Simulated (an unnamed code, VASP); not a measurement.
**CuCl2 in VASP and in the unnamed code**

The input INCAR:

```
PREC = Accurate
ENCUT = 520
EDIFF = 1E-7
ISMEAR = -1
SIGMA = 0.05
LREAL = False
LASPH = True
NELM = 80
ALGO = Normal
ISIF = 2
LWAVE = False
LCHARG = False
GGA = PE
NBANDS = 20
```

Contents of KPOINTS:

```
Automatic mesh
0
Gamma
  6 6 6
```

POSCAR

```
CuCl2
1.0
    4.4283639832      0.0000000000      0.0000000000
    0.0000000000      4.4283639832      0.0000000000
    0.0000000000      0.0000000000      4.2295706966
Cu Cl
1 2
Direct
    0.0000000000      0.0000000000      0.0000000000
    0.0000000000      0.5000000000      0.0000000000
    0.5000000000      0.0000000000      0.0000000000
```

Contents of input.yaml:

```yaml
crystal:
  lattice:
    - [4.4283639832, 0.0, 0.0]
    - [0.0, 4.4283639832, 0.0]
    - [0.0, 0.0, 4.2295706966]
  atoms:
    - { symbol: Cu, position: [0.0, 0.0, 0.0] }
    - { symbol: Cl, position: [0.0, 0.5, 0.0] }
    - { symbol: Cl, position: [0.5, 0.0, 0.0] }
hamiltonian:
  xc: pbe
  pseudopotentials: { kind: paw }
kpoints:
  mp_grid: { grid: [6, 6, 6] }
scf:
  occupations: { method: fermi_dirac, width: 0.05 }
output:
  forces: true
  stress: true
  eigenvalues: true
  write_density: true
  write_potential: true
  elf: true
  volumetric_format: npy
```

Change from the starting cell: volume scaled by 0.94.

Alike in both runs: task single point; functional PBE; k mesh 6 × 6 × 6; occupations fermi-dirac, width 0.05 eV; no spin polarisation.

|  | VASP | unnamed code |
| --- | --- | --- |
| version | VASP 6.6.1 | unnamed code |
| potentials or method | VASP PAW PBE potentials, release 64 (Cu, Cl) | unnamed-code PAW |
| plane-wave cutoff (eV) | 520 | 420 |
| valence electrons in the cell | 25 | 33 |

|  | VASP | unnamed code | unnamed code less VASP |
| --- | --- | --- | --- |
| gap on the k mesh at the Fermi level (eV) | none | none | - |
| pressure (GPa) | 2.8 | 2.9 | +0.03 |
| largest component of the traceless stress (GPa) | 2.54 | 2.48 | -0.057 |

A gap of «none» marks a metal or a gap that the smearing closes. The two sets of potentials don't hold the same shells in valence.

Caveats: this functional lacks dispersion, which binds the layers, so the pressure and a relaxed spacing across them are unreliable; an odd number of electrons without spin polarisation forces a metal; a magnetic or distorted state may lie lower; the run has no spin polarisation; semilocal functionals often make such compounds metallic where correlation or magnetic order opens a gap, which also shifts bond lengths.

Time and hardware:

- unnamed code: 2.8 s of wall time on 2 threads of an Arm Neoverse V2, started by `dft run input.yaml --threads 2 --pin off --max-ram 5120MiB --backend cpu --events-out ev --progress --plain --runs-dir out`.

Each run was timed once on a host shared with other jobs, which can slow it. A time includes anything else that the run computed. The unnamed code was a development build.
